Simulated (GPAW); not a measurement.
# CaH2O2 (Portlandite) in GPAW: convergence with plane-wave cutoff (eV)

Input of the first run (plane-wave cutoff (eV) 300); the others differ in this setting and in those tied to it:

Contents of run.py:

```python
from ase import Atoms
from ase.dft.bandgap import bandgap
from ase.io import write
from ase.units import GPa
from gpaw import GPAW, PW

atoms = Atoms(['Ca', 'O', 'O', 'H', 'H'],
              cell=[[3.589, 0.0, 0.0],
                    [-1.7945, 3.1081651742, 0.0],
                    [0.0, 0.0, 4.911]],
              scaled_positions=[[0.0, 0.0, 0.0],
                                [0.6666666667, 0.3333333333, 0.2341],
                                [0.3333333333, 0.6666666667, 0.7659],
                                [0.6666666667, 0.3333333333, 0.4285],
                                [0.3333333333, 0.6666666667, 0.5715]],
              pbc=True)

calc = GPAW(mode=PW(300),
            xc='RPBE',
            kpts={'size': (5, 5, 4), 'gamma': True},
            occupations={'name': 'fermi-dirac', 'width': 0.05},
            nbands=24,
            convergence={'density': 1e-05, 'energy': 1e-05},
            maxiter=100,
            txt='gpaw.txt')
atoms.calc = calc
energy = atoms.get_potential_energy()
forces = atoms.get_forces()
stress = atoms.get_stress()
calc.write('gs.gpw')
write('result.traj', atoms)
print(f'Energy: {energy:.6f} eV')
print('Forces (eV/A):')
print(forces.round(4))
print('Stress (GPa):', (stress / GPa).round(3))
print('Fermi level:', round(calc.get_fermi_level(), 4), 'eV')
print(f'Gap: {bandgap(calc)[0]:.4f} eV, direct: {bandgap(calc, direct=True)[0]:.4f} eV')
```

Potentials or basis: the program's PAW data sets (release 1.2.1) made for this functional, pw.

Command:

```sh
$ OMP_NUM_THREADS=1 python run.py
```

Hardware: 1 thread of Arm Neoverse V1, on a shared host.

Problem. The values tried are 300, 350, 400, 500, 600, 700, 800, 1000, 1200, loosest first. From which on does the pressure stay within 0.1 GPa of the tightest run that finished?

Solution. From 800 on.

| plane-wave cutoff (eV) | energy less the tightest run, at zero smearing (meV/atom) | pressure (GPa) | largest force (eV/Å) | gap on the mesh (eV) | SCF cycles | CPU time (s) | peak memory (GiB) |
| --- | --- | --- | --- | --- | --- | --- | --- |
| 300 | 2928.67 | -100.87 | 1.752 | 3.874 | 11 | 6.7 | 0.13 |
| 350 | 1514.31 | -62.31 | 1.592 | 4.189 | 10 | 7.9 | 0.14 |
| 400 | 758.81 | -34.86 | 1.324 | 4.444 | 10 | 11 | 0.14 |
| 500 | 172.30 | -6.69 | 0.903 | 4.558 | 10 | 11 | 0.15 |
| 600 | 34.35 | 2.56 | 0.798 | 4.563 | 10 | 16 | 0.16 |
| 700 | 5.40 | 5.23 | 0.785 | 4.566 | 10 | 20 | 0.17 |
| 800 | 0.65 | 5.86 | 0.786 | 4.567 | 10 | 23 | 0.18 |
| 1000 | 0.18 | 5.95 | 0.786 | 4.568 | 10 | 31 | 0.2 |
| 1200 | 0.00 | 5.95 | 0.786 | 4.568 | 10 | 40 | 0.23 |

Against the tightest run, the energy stays within 1 meV/atom from 800 on; the largest force stays within 0.005 eV/Å from 700 on; the gap on the mesh stays within 0.01 eV from 500 on. The tightest run that finished is the yardstick and may itself not be fully converged.

Caveat, for the tightest run too: the k mesh is coarse.
